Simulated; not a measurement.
# CuCl: response to strain

Aim: deform CuCl (equal xy, yz and zx engineering shear strains of +1 %) and compute stress, forces and field gradients with LAPW, PAW and all-electron datasets made for the crystal.

Method: DFT PBEsol, scalar-relativistic.

1 further run of the same task is left out (it didn't finish). Runs told in other sessions of the task aren't counted.

### 1 The starting structure

It takes space group P6_3mc (No. 186, hexagonal). Conventional cell: a = 3.910 Å, b = 3.910 Å, c = 6.420 Å, α = 90.00°, β = 90.00°, γ = 120.00°. Around Cu (site symmetry 3m) lie 4 Cl at 2.38 to 2.47 Å. Cl (site symmetry 3m) has 4 Cu at 2.38 to 2.47 Å in its first shell of neighbours.

Coordinates:

```
Cu Cl
1.0
     3.91000    0.00000    0.00000
    -1.95500    3.38616    0.00000
     0.00000    0.00000    6.42000
Cu Cl
2 2
Direct
  0.33333 0.66667 0.00000
  0.66667 0.33333 0.50000
  0.33333 0.66667 0.38500
  0.66667 0.33333 0.88500
```

Atoms are numbered in the order of the input: Cu1, Cu2, Cl3, Cl4.

### 2 The deformed structure

Space group P6_3mc before, P1 after.

### 3 All-electron LAPW

Input file input.yaml:

```yaml
crystal:
  lattice:
    - [3.9100002906, 0.0195500014, 0.0195500014]
    - [-1.9380693474, 3.3763845798, 0.0071557972]
    - [0.0321, 0.0321, 6.42]
  atoms:
    - { symbol: Cu, position: [0.3333333333, 0.6666666667, 0.0] }
    - { symbol: Cu, position: [0.6666666667, 0.3333333333, 0.5] }
    - { symbol: Cl, position: [0.3333333333, 0.6666666667, 0.385] }
    - { symbol: Cl, position: [0.6666666667, 0.3333333333, 0.885] }
kpoints:
  mp_grid: { grid: [12, 12, 7] }
  band_path:
    path:
      - [0.0, 0.0, 0.0]
      - [0.0, -0.5, 0.0]
      - [0.0, 0.0, 0.5]
      - [0.0, 0.0, 0.0]
      - [-0.5, 0.0, 0.0]
      - [-0.5, 0.5, -0.5]
      - [0.0, 0.0, 0.0]
      - [-0.5, 0.0, -0.5]
      - [-0.5, 0.5, 0.0]
    npoints: 5
scf:
  occupations: { method: fermi_dirac, width: 0.03 }
hamiltonian:
  xc: pbesol
  pseudopotentials: { kind: all_electron, lapw: { basis_error: 0.001 } }
output:
  forces: true
  stress: true
  eigenvalues: true
```

Run with:

```
$ dft run input.yaml --threads 1 --pin off --max-ram 6144MiB --backend cpu --events-out ev --progress --plain --runs-dir out
```

Output, cut to the lines that bear on the results:

```text
LAPW: plane waves up to 8.579 Å⁻¹, error target 1.0e-3 eV per atom; small_component_spin mean_spin; Cl in spheres of 1.058 Å, 15 of its electrons in bands, Dirac shells []; Cu in spheres of 1.305 Å, 19 of its electrons in bands, Dirac shells []
[...]
Pseudopotentials: kind: all_electron
Pseudopotential: Cu, LAPW, valence charge 19, Koelling and Harmon's equation, gaussian nucleus
Pseudopotential: Cl, LAPW, valence charge 15, Koelling and Harmon's equation, gaussian nucleus
Functional definition: PBEsol
[...]
Crystal: 4 atoms, lattice volume = 84.994 Å³
Basis set: ecut = 280.44092774310064 eV, 913 PW (Γ), exchange–correlation at level 2
Bands: 41, of which v1, the nominal top of the filled ones, is band 34 counted from 1 (33 counted from 0)
Symmetry: 1 space group operations
Space group: P1 (ITA 1), of the structure as read, at distance tolerance 4.4e-5 Å
k-points: 506 of 1008 (time reversal used)
[...]
SCF iter   1: F=—  HF=-115076.159983 eV  |F-HF|=—  |Δ(HF+E_count)|=         —  Δρ=2.20e-2  dr2=6.06e-1  ethr=8.88e-4  ⟨swp⟩=2.0  Hψ=141067  notcnv=0
[...]
the basis was enlarged: its passes take 252.5 KiB over the memory plan, 1 of 1 planned eigensolver slots
[...]
SCF iter  11: F=-115075.731981 eV  HF=-115075.731981 eV  |F-HF|=2.34e-8  |Δ(HF+E_count)|=   6.55e-8  Δρ=2.94e-6  dr2=1.19e-8  ethr=4.24e-10  ⟨swp⟩=3.0  Hψ=65123  notcnv=0
[...]
NSCF: frozen V_eff on 41 k-points
SCF converged after 11 iterations
Free energy (F): -115075.731981 eV
[...]
E sigma→0 (E₀):  -115075.731976 eV
Entropy (-TS):   -0.000009 eV (-0.002 meV/atom)
Fermi energy:    6.876603 eV
[...]
--- Forces (eV/Å), atoms counted from 1 ---
  atom   1  Cu    -0.01325575    -0.00321404     0.02552694
  atom   2  Cu     0.00614090    -0.00383147     0.02494672
  atom   3  Cl    -0.01419711     0.00387234    -0.02440820
  atom   4  Cl     0.02131125     0.00317246    -0.02605939
[...]
--- Stress (GPa, compression-positive) ---
       -5.822050      -0.220148      -0.126227
       -0.220148      -5.823992      -0.126139
       -0.126227      -0.126139      -5.989213
  P = ⅓ Tr σ = -5.8784 GPa (-58.784 kbar)
--- Band table (eV; the first three rows and the last of 506) ---
[...]
```

It took 15 min on 1 thread of Arm Neoverse V2, shared host; peak memory 2.5 GiB.

Read from it: pressure -5.88 GPa; gap 0.33 eV, direct at Γ; largest force 0.034 eV/Å.

### 4 Frozen-core PAW

Input file input.yaml:

```yaml
crystal:
  lattice:
    - [3.9100002906, 0.0195500014, 0.0195500014]
    - [-1.9380693474, 3.3763845798, 0.0071557972]
    - [0.0321, 0.0321, 6.42]
  atoms:
    - { symbol: Cu, position: [0.3333333333, 0.6666666667, 0.0] }
    - { symbol: Cu, position: [0.6666666667, 0.3333333333, 0.5] }
    - { symbol: Cl, position: [0.3333333333, 0.6666666667, 0.385] }
    - { symbol: Cl, position: [0.6666666667, 0.3333333333, 0.885] }
kpoints:
  mp_grid: { grid: [12, 12, 7] }
scf:
  occupations: { method: fermi_dirac, width: 0.03 }
hamiltonian:
  xc: pbesol
  pseudopotentials: { kind: paw }
output:
  forces: true
  stress: true
  eigenvalues: true
  efg: { contact_densities: true }
```

Run with:

```
$ dft run input.yaml --threads 1 --pin off --max-ram 6144MiB --backend cpu --events-out ev --progress --plain --runs-dir out
```

Output, cut to the lines that bear on the results:

```text
[...]
Pseudopotentials: kind: paw
Pseudopotential: Cu, paw, valence charge 19, recommended cutoff 420 eV (normal)
Pseudopotential: Cl, paw, valence charge 7, recommended cutoff 420 eV (normal)
[... 1 set-up line as earlier in the session ...]
[...]
Crystal: 4 atoms, lattice volume = 84.994 Å³
Basis set: ecut = 420 eV, 1691 PW (Γ), exchange–correlation on 54×54×90 points (8 copies of the dense FFT grid, shifted against one another)
Bands: 32, of which v1, the nominal top of the filled ones, is band 26 counted from 1 (25 counted from 0)
[... 2 set-up lines as earlier in the session ...]
k-points: 506 of 1008 (time reversal used)
[...]
SCF iter   1: F=—  HF=-15300.400621 eV  |F-HF|=—  |Δ(HF+E_count)|=         —  Δρ=9.60e-3  dr2=5.35e-2  ethr=1.77e-3  ⟨swp⟩=6.4  Hψ=69368  notcnv=0  defer=20
[...]
--- Stress (GPa, compression-positive) ---
       -5.843206      -0.221655      -0.127034
       -0.221655      -5.845173      -0.127004
       -0.127034      -0.127004      -6.016771
  P = ⅓ Tr σ = -5.9017 GPa (-59.017 kbar)
--- PAW observables at the nuclei: V_zz in 10²¹ V/m², potentials from the cell's mean, atoms counted from 1 ---
  atom   1  Cu V_zz =    +0.919599   η = 0.3848   by run symmetry: allowed
            electrostatic potential = -3753.069159 V   contact ρ = 147228.068262 e/Å³
  atom   2  Cu V_zz =    +0.920228   η = 0.1943   by run symmetry: allowed
            electrostatic potential = -3753.070015 V   contact ρ = 147228.057314 e/Å³
  atom   3  Cl V_zz =    -1.082836   η = 0.3688   by run symmetry: allowed
            electrostatic potential = -1773.497415 V   contact ρ = 24017.815060 e/Å³
  atom   4  Cl V_zz =    -1.047595   η = 0.1485   by run symmetry: allowed
            electrostatic potential = -1773.497298 V   contact ρ = 24017.813623 e/Å³
--- Band table (eV; the first three rows and the last of 506) ---
[...]
```

Wall time 2.1 min (1 thread of Arm Neoverse V2, shared host); peak memory 1.1 GiB.

In short: pressure -5.90 GPa; gap on the k mesh 0.33 eV; largest force 0.034 eV/Å; Vzz Cu1 0.92 (η = 0.38), Cu2 0.92 (η = 0.19), Cl3 -1.08 (η = 0.37), Cl4 -1.05 (η = 0.15) (10²¹ V/m²).

### 5 Datasets made for this crystal

Edit input.yaml of step 4 so:

```diff
@@ -16,3 +16,3 @@
   xc: pbesol
-  pseudopotentials: { kind: paw }
+  pseudopotentials: { kind: all_electron, datasets: crystal }
 output:
```

Run with:

```
$ dft run input.yaml --threads 1 --pin off --max-ram 6144MiB --backend cpu --events-out ev --progress --plain --runs-dir out
```

Output:

```text
hamiltonian.pseudopotentials.datasets: crystal makes datasets for this crystal and solves the spheres of its atoms anew in each pass: cutoff 280.0 eV, the density's 1120.0 eV; for an error of 0.50 meV an atom under PBE, 2.0 meV for the cell; an energy difference from a run of another recipe may be off by several times the error for the cell, under r2SCAN by more, where some 0.1 meV an atom stays at smaller errors; Cl in spheres of 1.095 Å, 7 of its electrons in bands; Cu in spheres of 1.259 Å, 11 of its electrons in bands, 8 on its site; only band paths and densities of states list, in semicore columns, the levels of the semicore shells that are solved separately: 3s of Cu, 3p of Cu
Engine: dft
[... 1 set-up line as earlier in the session ...]
Pseudopotential: Cu, paw, valence charge 19, recommended cutoff 280 eV (normal), Koelling and Harmon's equation, gaussian nucleus
Pseudopotential: Cl, paw, valence charge 7, recommended cutoff 280 eV (normal), Koelling and Harmon's equation, gaussian nucleus
[... 1 set-up line as earlier in the session ...]
  exchange = pbesol_x
  correlation = pbesol_c
Crystal: 4 atoms, lattice volume = 84.994 Å³
Basis set: ecut = 280 eV, 913 PW (Γ), exchange–correlation on 48×48×72 points (8 copies of the dense FFT grid, shifted against one another)
Bands: 22, of which v1, the nominal top of the filled ones, is band 18 counted from 1 (17 counted from 0)
[... 2 set-up lines as earlier in the session ...]
k-points: 506 of 1008 (time reversal used)
Non-local potential: Cu, projectors of the file, l = 0: 1, l = 1: 1, l = 2: 2
Non-local potential: Cl, projectors of the file, l = 0: 1, l = 1: 1, l = 2: 2
PAW form: soft (Blöchl's): semilocal exchange-correlation on the pseudo side does not see the compensation charge
PAW one-centre angular grid: Cu, 590 points (default); XC on its mesh's 1897 points in the sphere
PAW one-centre angular grid: Cl, 110 points (default); XC on its mesh's 1905 points in the sphere
Initial density: superposition of atomic densities (neutral atoms: chi_scale 0, normalization atom)
Initial wavefunctions: pseudopotential atomic-orbital guess
Functional: x = pbesol(κ = 0.804, μ = 0.12345679012345678), c = pbesol(β = 0.046)
iter 1 solved again at ethr=4.87e-3 eV; its pass at ethr=1.00e-1 eV (dr2=1.75e0 eV) is discarded
SCF iter   1: F=—  HF=-115076.068617 eV  |F-HF|=—  |Δ(HF+E_count)|=         —  Δρ=3.98e-2  dr2=1.64e0  ethr=4.87e-3  ⟨swp⟩=3.4  Hψ=58726  notcnv=0
preconditioner: auto → Resta (q_TF=auto, 2.364 Å⁻¹)  ε∞=10.1  [insulator: Δε(μ)=0.086 eV  Ē_g=8.021 eV  σ=0.030 eV  W_gap=0.57  n_scr=22 (ndim 8)  ℏωp=24.2 eV  f_vac=0.039  D(μ)=0.25/eV (n_scr^D=0)  ε∞_Penn≈10.1]
SCF iter   2: F=—  HF=-115075.971264 eV  |F-HF|=—  |Δ(HF+E_count)|=   9.74e-2  Δρ=1.89e-2  dr2=2.06e-1  ethr=4.55e-3  ⟨swp⟩=3.7  Hψ=29735  notcnv=0  defer=1
SCF iter   3: F=—  HF=-115075.760923 eV  |F-HF|=—  |Δ(HF+E_count)|=   2.10e-1  Δρ=1.32e-2  dr2=1.69e-1  ethr=5.73e-4  ⟨swp⟩=4.0  Hψ=31664  notcnv=0  defer=8
iter 4 solved again at ethr=4.01e-5 eV; its pass at ethr=4.69e-4 eV (dr2=1.44e-2 eV) is discarded
SCF iter   4: F=—  HF=-115075.730337 eV  |F-HF|=—  |Δ(HF+E_count)|=   3.06e-2  Δρ=3.99e-3  dr2=1.40e-2  ethr=4.01e-5  ⟨swp⟩=2.7  Hψ=49569  notcnv=0  defer=73
SCF iter   5: F=—  HF=-115075.731327 eV  |F-HF|=—  |Δ(HF+E_count)|=   9.90e-4  Δρ=2.54e-3  dr2=4.47e-3  ethr=3.88e-5  ⟨swp⟩=3.1  Hψ=25552  notcnv=0  defer=14
SCF iter   6: F=—  HF=-115075.733135 eV  |F-HF|=—  |Δ(HF+E_count)|=   1.81e-3  Δρ=1.21e-3  dr2=1.27e-3  ethr=1.24e-5  ⟨swp⟩=2.1  Hψ=21663  notcnv=0  defer=13
SCF iter   7: F=—  HF=-115075.733199 eV  |F-HF|=—  |Δ(HF+E_count)|=   6.39e-5  Δρ=2.05e-4  dr2=5.71e-5  ethr=3.53e-6  ⟨swp⟩=3.0  Hψ=28622  notcnv=0  defer=2
SCF iter   8: F=—  HF=-115075.733275 eV  |F-HF|=—  |Δ(HF+E_count)|=   7.65e-5  Δρ=1.92e-4  dr2=2.79e-5  ethr=1.59e-7  ⟨swp⟩=3.0  Hψ=26093  notcnv=0  defer=2
SCF iter   9: F=—  HF=-115075.733326 eV  |F-HF|=—  |Δ(HF+E_count)|=   5.01e-5  Δρ=2.64e-4  dr2=5.69e-5  ethr=7.76e-8  ⟨swp⟩=4.0  Hψ=31778  notcnv=0  defer=2  recentre
SCF iter  10: F=—  HF=-115075.733301 eV  |F-HF|=—  |Δ(HF+E_count)|=   2.43e-5  Δρ=2.89e-5  dr2=7.59e-7  ethr=7.76e-8  ⟨swp⟩=4.0  Hψ=27307  notcnv=0  defer=2
SCF iter  11: F=—  HF=-115075.733303 eV  |F-HF|=—  |Δ(HF+E_count)|=   1.64e-6  Δρ=1.31e-5  dr2=1.75e-7  ethr=2.11e-9  ⟨swp⟩=4.0  Hψ=29210  notcnv=0  defer=1
SCF iter  12: F=-115075.733303 eV  HF=-115075.733303 eV  |F-HF|=2.07e-8  |Δ(HF+E_count)|=   6.51e-8  Δρ=5.52e-6  dr2=2.74e-8  ethr=4.85e-10  ⟨swp⟩=3.0  Hψ=22447  notcnv=0  defer=1
SCF 1 converged in 12 iterations: F = -115075.733307 eV  dr2 = 2.74e-8
  Residual-converged pass: ⟨swp⟩=4.0  Hψ=32977  notcnv=0  max |occ|·‖R‖ = 6.5e-6 eV (tolerance 6.7e-6 eV)  dr2=2.60e-8  dr2_onsite=2.55e-8  max |Δocc| = 3.9e-11
SCF converged after 12 iterations
Free energy (F): -115075.733307 eV
Harris-Foulkes:  -115075.733307 eV  (|F-HF|=2.07e-8)
Internal energy: -115075.733298 eV  (E = F + TS)
E sigma→0 (E₀):  -115075.733302 eV
Entropy (-TS):   -0.000009 eV (-0.002 meV/atom)
Past the cutoff: the bands carry plane waves up to 1.75 times it, of which those up to 1.5 times it add -0.000375 eV an atom, each by itself; the spheres take 0.000418 eV an atom off the energy for waves past 1.75 times it
By the cutoff:   a pressure is off by up to 0.008 GPa (1.2 times the spheres' own share and the shells' term, over an atom's volume, and 0.004 GPa: a bound that held against runs at twice the plane waves)
Past the cutoffs: a stress includes 0.0028 GPa for waves and charges beyond them, in addition to the slope of what the spheres take
In the spheres:  the bands' charges fall short by 2.9e-7 e at most (sound up to 1e-3), those of shells solved beside the bands by 5.2e-8 e (sound up to 5e-4)
Fermi energy:    6.876492 eV
--- Per-component energies (eV) ---
  The terms above E_closure are by the made datasets' own strengths, without shells solved beside the bands.
--- Forces (eV/Å), atoms counted from 1 ---
  atom   1  Cu    -0.01327921    -0.00321339     0.02555115
  atom   2  Cu     0.00616169    -0.00383232     0.02493604
  atom   3  Cl    -0.01419826     0.00387200    -0.02438900
  atom   4  Cl     0.02131366     0.00317208    -0.02607965
  max |Σ_I F_I| component: 1.85e-5 eV/Å
--- Stress (GPa, compression-positive) ---
       -5.824189      -0.220044      -0.126211
       -0.220044      -5.826143      -0.126139
       -0.126211      -0.126139      -5.991272
  P = ⅓ Tr σ = -5.8805 GPa (-58.805 kbar)
  It holds what live shells' own plane waves past their cutoff add
--- PAW observables at the nuclei: V_zz in 10²¹ V/m², potentials from the cell's mean, atoms counted from 1 ---
  atom   1  Cu V_zz =    +0.911508   η = 0.3840   by run symmetry: allowed
            electrostatic potential = -3751.594030 V   contact ρ = 147298.385461 e/Å³
  atom   2  Cu V_zz =    +0.912015   η = 0.1952   by run symmetry: allowed
            electrostatic potential = -3751.594489 V   contact ρ = 147298.374707 e/Å³
  atom   3  Cl V_zz =    -1.077396   η = 0.3673   by run symmetry: allowed
            electrostatic potential = -1772.151479 V   contact ρ = 24042.435079 e/Å³
  atom   4  Cl V_zz =    -1.043475   η = 0.1462   by run symmetry: allowed
            electrostatic potential = -1772.151114 V   contact ρ = 24042.433162 e/Å³
--- Band table (eV; the first three rows and the last of 506) ---
  k-point 0: bands = ["-9.9997", "-9.6272", "0.4815", "1.9021", "1.9101", "1.9639", "1.9692", "2.1551", "5.2438", "5.2507", "5.4237", "5.4257", "5.4924", "6.2399", "6.2541", "6.4474", "6.6646", "6.6808", "7.0134", "9.1106"]
  k-point 1: bands = ["-9.9823", "-9.6468", "0.5459", "1.9038", "1.9116", "1.9607", "1.9663", "2.0409", "5.2549", "5.2615", "5.4179", "5.4200", "5.5351", "6.2577", "6.2720", "6.3314", "6.6418", "6.6573", "7.2713", "9.0976"]
  k-point 2: bands = ["-9.9330", "-9.7010", "0.7328", "1.7467", "1.9099", "1.9168", "1.9533", "1.9590", "5.2852", "5.2910", "5.3995", "5.4020", "5.6518", "6.1589", "6.3102", "6.3248", "6.5774", "6.5925", "7.7975", "9.0261"]
  k-point 505: bands = ["-9.5623", "-9.5360", "0.3790", "0.4428", "1.8568", "1.8954", "1.9053", "2.0065", "5.3269", "5.3587", "5.4005", "5.4191", "5.4227", "5.4277", "5.8030", "5.8495", "5.9236", "5.9575", "9.6872", "9.9946"]
```

Run time: 7.4 min. Hardware: 1 thread of Arm Neoverse V2, shared host; peak memory 3.9 GiB.

Read from it: pressure -5.88 GPa; gap on the k mesh 0.33 eV; largest force 0.034 eV/Å; Vzz Cu1 0.91 (η = 0.38), Cu2 0.91 (η = 0.20), Cl3 -1.08 (η = 0.37), Cl4 -1.04 (η = 0.15) (10²¹ V/m²).

### 6 Side by side

Stress (GPa, compression positive):

| method | xx | yy | zz | yz | xz | xy |
| --- | --- | --- | --- | --- | --- | --- |
| LAPW | -5.82 | -5.82 | -5.99 | -0.13 | -0.13 | -0.22 |
| PAW | -5.84 | -5.85 | -6.02 | -0.13 | -0.13 | -0.22 |
| crystal datasets | -5.82 | -5.83 | -5.99 | -0.13 | -0.13 | -0.22 |

Forces (eV/Å):

| atom | LAPW x | LAPW y | LAPW z | PAW x | PAW y | PAW z | crystal datasets x | crystal datasets y | crystal datasets z |
| --- | --- | --- | --- | --- | --- | --- | --- | --- | --- |
| Cu1 | -0.013 | -0.003 | 0.026 | -0.014 | -0.003 | 0.026 | -0.013 | -0.003 | 0.026 |
| Cu2 | 0.006 | -0.004 | 0.025 | 0.006 | -0.004 | 0.025 | 0.006 | -0.004 | 0.025 |
| Cl3 | -0.014 | 0.004 | -0.024 | -0.014 | 0.004 | -0.025 | -0.014 | 0.004 | -0.024 |
| Cl4 | 0.021 | 0.003 | -0.026 | 0.022 | 0.003 | -0.026 | 0.021 | 0.003 | -0.026 |

| method | pressure (GPa) | gap on the k mesh (eV) | largest force (eV/Å) | Vzz Cu1 (10²¹ V/m²) | Vzz Cu2 (10²¹ V/m²) | Vzz Cl3 (10²¹ V/m²) | SCF cycles, by the record's count |
| --- | --- | --- | --- | --- | --- | --- | --- |
| LAPW | -5.88 | 0.33 | 0.034 | – | – | – | 11 |
| PAW | -5.90 | 0.33 | 0.034 | 0.92 | 0.92 | -1.08 | 9 |
| crystal datasets | -5.88 | 0.33 | 0.034 | 0.91 | 0.91 | -1.08 | 12 |

### 7 Summary of results

| quantity | value |
| --- | --- |
| pressure | LAPW -5.88, PAW -5.90, crystal datasets -5.88 GPa |
| largest shear or deviatoric stress (LAPW) | 0.22 GPa |

The largest part of the stress beyond the pressure is 0.22 GPa in size, in the xy component; the atoms are carried along and not relaxed. No run of the undeformed cell stands beside it, so pressure and stress hold what the given cell had before the change, as far as its symmetry allows. PAW: stress within 0.03 GPa of LAPW, forces within 1 meV/Å. Crystal datasets: stress within 0.01 GPa of LAPW, forces within 1 meV/Å.
